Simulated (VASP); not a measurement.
Runs of VASP 6.6.1 on NaMgF3. Symmetry: Pm-3m, No. 221, cubic system. Conventional cell: a = 3.951 Å, b = 3.951 Å, c = 3.951 Å, α = 90.00°, β = 90.00°, γ = 90.00°. Mg (site symmetry m-3m) has 6 F at 1.98 Å as nearest neighbours. Na (site symmetry m-3m) is surrounded by 12 F at 2.79 Å. F (site symmetry 4/mmm) is surrounded by 2 Mg at 1.98 Å. The cell comes from a database or a generator and needn't be the stable form of this composition.

```csv
task,level,potentials or basis,cell,cutoff (eV),gap on the mesh (eV),pressure (GPa),V0 of scaled cells (Å³/atom),relaxed volume (Å³/atom),B0 (GPa)
relaxation of cell and atoms,PBEsol,"VASP PAW PBE potentials, release 64 (Mg, Na_pv, F)",relaxed,600,6.01,-0.1,-,11.84,-
relaxation of cell and atoms,LDA,"VASP PAW LDA potentials, release 64 (Mg, Na_pv, F)",relaxed,600,(c),0.0,-,11.07,-
equation of state,LDA,"VASP PAW LDA potentials, release 64 (Mg, Na_pv, F)","Pm-3m, 11.07 Å³/atom",520,-,-,11.14,-,(b)
equation of state,PBEsol,"VASP PAW PBE potentials, release 64 (Mg, Na_pv, F)","Pm-3m, 11.84 Å³/atom",520,-,-,(a),-,76
```

Alike in all rows: no spin polarisation; k mesh 6 × 6 × 6; smearing gaussian 0.02 eV.

Task: Fill in the values left out.

Result: (a) 11.90; (b) 88; (c) 6.12.

Caveats: the PAW data sets were made with another functional, which shifts forces and pressure a little (some runs).

A k mesh can miss the band edges.

Wall-clock times with 5 atoms in the input: LDA cell relaxation, 31 s; PBEsol cell relaxation, 33 s; LDA equation of state, 48 s; PBEsol equation of state, 64 s. They ran on 2 MPI ranks of AMD EPYC 7R13 (Zen 3). Launch command: `mpirun -np 2 vasp_std > vasp.out`. Each time covers all that its run computed. The hosts were shared, so the times are rough.
